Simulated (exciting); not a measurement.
# YN (F-43m) in exciting: single point with PBE

Aim: the single point of YN with PBE.

All numbers are computed with exciting sodium; they aren't measurements. Logs are shortened: lines on timing, memory, paths and dates and some standing lists are left out, and cuts for length are marked.

**1. Starting point**

The structure is cubic, space group F-43m (No. 216). The conventional cell has a = 5.296 Å, b = 5.296 Å, c = 5.296 Å, α = 90.00°, β = 90.00°, γ = 90.00°. Around Y (site symmetry -43m) lie 4 N at 2.29 Å. N (site symmetry -43m) is surrounded by 4 Y at 2.29 Å.

The cell comes from a database or a generator and needn't be the stable form of this composition.

**2. Single point, PBE**

input.xml

```xml
<input>
  <title>YN</title>
  <structure speciespath="./" tshift="false">
    <crystal scale="1">
      <basevect>0.000000000000 5.003981549926 5.003981549926</basevect>
      <basevect>5.003981549926 0.000000000000 5.003981549926</basevect>
      <basevect>5.003981549926 5.003981549926 0.000000000000</basevect>
    </crystal>
    <species speciesfile="Y.xml" rmt="2.3">
      <atom coord="0.000000000000 0.000000000000 0.000000000000"/>
    </species>
    <species speciesfile="N.xml" rmt="1.45">
      <atom coord="0.250000000000 0.250000000000 0.250000000000"/>
    </species>
  </structure>
  <groundstate do="fromscratch" ngridk="9 9 9" rgkmax="7.5" gmaxvr="14" lmaxapw="10" lmaxmat="10" lmaxvr="8" xctype="GGA_PBE" stype="Gaussian" swidth="0.00073499" nempty="14" ValenceRelativity="iora*" epsengy="1e-05" epspot="1e-05" maxscl="60" tforce="true" outputlevel="low"/>
</input>
```

Potentials or basis: all-electron LAPW+lo, shipped species files, valence relativity iora*.

The run is started by

```console
$ OMP_NUM_THREADS=1 exciting_smp
```

INFO.OUT:

```text
================================================================================
EXCITING SODIUM started
[... 10 lines left out ...]

 Lattice vectors (cartesian) :
      0.0000000000      5.0039815499      5.0039815499
      5.0039815499      0.0000000000      5.0039815499
      5.0039815499      5.0039815499      0.0000000000

 Reciprocal lattice vectors (cartesian) :
     -0.6278185925      0.6278185925      0.6278185925
      0.6278185925     -0.6278185925      0.6278185925
      0.6278185925      0.6278185925     -0.6278185925

 Unit cell volume                           :     250.5977081973
 Brillouin zone volume                      :       0.9898343254

 Species :    1 (Y)
     parameters loaded from                 :    Y.xml
     name                                   :    yttrium

     atomic positions (lattice) :
       1 :   0.00000000  0.00000000  0.00000000

 Species :    2 (N)
     parameters loaded from                 :    N.xml
     name                                   :    nitrogen

     atomic positions (lattice) :
       1 :   0.25000000  0.25000000  0.25000000

 Total number of atoms per unit cell        :       2

 Spin treatment                             :    spin-unpolarised

 Number of Bravais lattice symmetries       :      48
 Number of crystal symmetries               :      24

 k-point grid                               :       9    9    9
 Total number of k-points                   :      55
 k-point set is reduced with crystal symmetries

 R^MT_min * |G+k|_max (rgkmax)              :       7.50000000

 G-vector grid sizes                        :      32    32    32
 Total number of G-vectors                  :   11575

 Total nuclear charge                       :     -46.00000000
 Total electronic charge                    :      46.00000000

 Number of empty states                     :      14
 Total number of valence states             :      23

 Exchange-correlation type                  :      20
     Perdew-Burke-Ernzerhof, Phys. Rev. Lett. 77, 3865 (1996)
     Generalised gradient approximation (GGA)

 Smearing scheme                            :    Gaussian
 Smearing width                             :       0.00073499

++++++++++++++++++++++++++++++++++++++++++++++++++++++++++++++++++++++++++++++++
+ Ending initialization                                                        +
++++++++++++++++++++++++++++++++++++++++++++++++++++++++++++++++++++++++++++++++

********************************************************************************
* Groundstate module started                                                   *
********************************************************************************
 Output level for this task is set to low

++++++++++++++++++++++++++++++++++++++++++++++++++++++++++++++++++++++++++++++++
[... 5 lines left out ...]
+ SCF iteration number :    1                                                  +
++++++++++++++++++++++++++++++++++++++++++++++++++++++++++++++++++++++++++++++++
 Total energy                               :     -3441.73004949
 _______________________________________________________________
 Fermi energy                               :         0.17128214
 DOS at Fermi energy (states/Ha/cell)       :         0.00000000
 Electron charge: Core leakage              :         0.00007322

 Estimated fundamental gap                  :         0.18123576
        valence-band maximum at   55      0.6667  0.4444  0.2222
     conduction-band minimum at    1      0.0000  0.0000  0.0000
[... 284 lines left out ...]
 RMS change in effective potential (target) :  0.106722E-05  ( 0.100000E-04)
 Absolute change in total energy   (target) :  0.346472E-05  ( 0.100000E-04)
 Charge distance                   (target) :  0.866668E-08  ( 0.100000E-04)
 Abs. change in max-nonIBS-force   (target) :   0.00000      ( 0.500000E-04)

++++++++++++++++++++++++++++++++++++++++++++++++++++++++++++++++++++++++++++++++
| Convergency criteria checked for the last 2 iterations                       +
| Convergence targets achieved. Performing final SCF iteration                 +
++++++++++++++++++++++++++++++++++++++++++++++++++++++++++++++++++++++++++++++++
 Total energy                               :     -3440.58348732
 _______________________________________________________________
 Fermi energy                               :         0.26120660
 DOS at Fermi energy (states/Ha/cell)       :         0.00000000
 Electron charge: Core leakage              :         0.00007304

 Estimated fundamental gap                  :         0.07737578
        valence-band maximum at   55      0.6667  0.4444  0.2222
     conduction-band minimum at    1      0.0000  0.0000  0.0000

++++++++++++++++++++++++++++++++++++++++++++++++++++++++++++++++++++++++++++++++
+ Self-consistent loop stopped                                                 +
++++++++++++++++++++++++++++++++++++++++++++++++++++++++++++++++++++++++++++++++
 STATE.OUT is written

--------------------------------------------------------------------------------
- Writing atomic positions and forces                                          -
--------------------------------------------------------------------------------

 Atomic positions (lattice) :
 atom     1   Y  :     0.00000000    0.00000000    0.00000000
 atom     2   N  :     0.25000000    0.25000000    0.25000000

 Total atomic forces including IBS (cartesian) :
 atom     1   Y  :     0.00000000    0.00000000    0.00000000
 atom     2   N  :    -0.00000000   -0.00000000    0.00000000

 Atomic force components including IBS (cartesian) :
 atom     1   Y  :     0.00000000   -0.00000000    0.00000000   HF force
                 :    -0.00000000    0.00000000   -0.00000000   core correction
                 :     0.00000000    0.00000000   -0.00000000   IBS correction
 atom     2   N  :    -0.00000000    0.00000000    0.00000000   HF force
                 :     0.00000000   -0.00000000    0.00000000   core correction
                 :    -0.00000000    0.00000000    0.00000000   IBS correction

********************************************************************************
* Groundstate module stopped                                                   *
********************************************************************************

================================================================================
| EXCITING SODIUM stopped                                                      =
================================================================================
```

It took 7.9 min on 1 thread of Arm Neoverse V1, shared host; peak memory 0.14 GiB.

Results:

- Free energy: -93623.0462 eV
- Band gap on the k mesh: 2.11 eV, indirect (least direct gap 2.33 eV)

Caveat: an odd mesh through Γ misses points on the zone boundary, where band edges often lie. PBE gaps usually lie below the measured ones, often by a third to a half.
